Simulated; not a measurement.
The system is RbAu.

```
Au Rb
1.0
     4.09800    0.00000    0.00000
     0.00000    4.09800    0.00000
     0.00000    0.00000    4.09800
Au Rb
1 1
Direct
  0.00000 0.00000 0.00000
  0.50000 0.50000 0.50000
```

Base run:

- Program: an electronic-structure code
- Functional: HSE06
- Potentials or basis: built-in PAW
- Cutoff: 420 eV
- Density cutoff: 1680 eV
- k mesh: 4 × 4 × 4
- Occupations: fermi-dirac, width 0.05 eV
- Spin: no spin polarisation

Its results: band gap on the k mesh 0.33 eV, indirect (least direct gap 1.82 eV).

Question: The run is repeated on the same cell with these changes: functional from HSE06 to PBE0. What comes out?

Answer: Band gap on the k mesh 0.92 eV, indirect (least direct gap 2.43 eV).

Caveats: spin-orbit coupling is left out, which moves the levels of the heavy elements.

Not every run made on this cell is shown here.

Run times: of two timed runs behind this (inputs of 2 atoms), the shorter needed 17 s of wall time and the longer 38 s, on one NVIDIA H100 GPU, with 2 threads of AMD EPYC 7R13 (Zen 3). The hosts were shared with other jobs. The program was a development build.
